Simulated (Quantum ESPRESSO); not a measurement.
The system is AlCu3.

```
CELL_PARAMETERS angstrom
0.00000 2.88801 2.88801
2.88801 0.00000 2.88801
2.88801 2.88801 0.00000
ATOMIC_POSITIONS crystal
Cu 0.75000 0.75000 0.75000
Cu 0.25000 0.25000 0.25000
Cu 0.50000 0.50000 0.50000
Al 0.00000 0.00000 0.00000
```

The cell comes from a database or a generator and needn't be the stable form of this composition.

- Program: Quantum ESPRESSO 7.5
- Task: single point
- Functional: PBE
- Potentials or basis: SSSP 1.3 efficiency PBE
- Cutoff: 748 eV
- Density cutoff: 5987 eV
- k mesh: 8 × 8 × 8
- Occupations: fermi-dirac, width 0.05 eV
- Spin: no spin polarisation

On this cell: pressure 5.5 GPa; largest force zero by symmetry; band gap on the k mesh none (metal or under the smearing width).

The same run follows on a disturbed copy (atoms moved at random, drawn with an rms of 0.05 Å):

```
Cu Al
1.0
     0.00000    2.88801    2.88801
     2.88801    0.00000    2.88801
     2.88801    2.88801    0.00000
Cu Al
3 1
Cartesian
  4.3308 4.3475 4.3570
  1.4680 1.4642 1.4803
  2.9144 2.8889 2.8525
  -0.0271 0.0022 -0.0629
```

Q: What changes?

A: The energy (extrapolated to zero smearing) moves by +13.4 meV/atom; pressure 6.1 GPa; largest force 0.728 eV/Å; band gap on the k mesh none (metal or under the smearing width).

Forces in eV/Å, atoms in the order of the input:
```
Cu  -0.004 -0.140 -0.497
Cu  -0.173 -0.063 -0.555
Cu  -0.124  0.127  0.394
Al   0.301  0.077  0.658
```

Stress tensor (GPa, compression positive):
```
6.26 0.03 0.18
0.03 6.24 0.20
0.18 0.20 5.79
```

Run times: of two timed runs behind this (PBE single point; inputs of 4 atoms), the shorter took 75 s of wall time and the longer 6.7 min, on one thread of Arm Neoverse V1. Launch command of the longer: `OMP_NUM_THREADS=1 pw.x -in pw.in > pw.out`. The hosts were shared with other jobs.
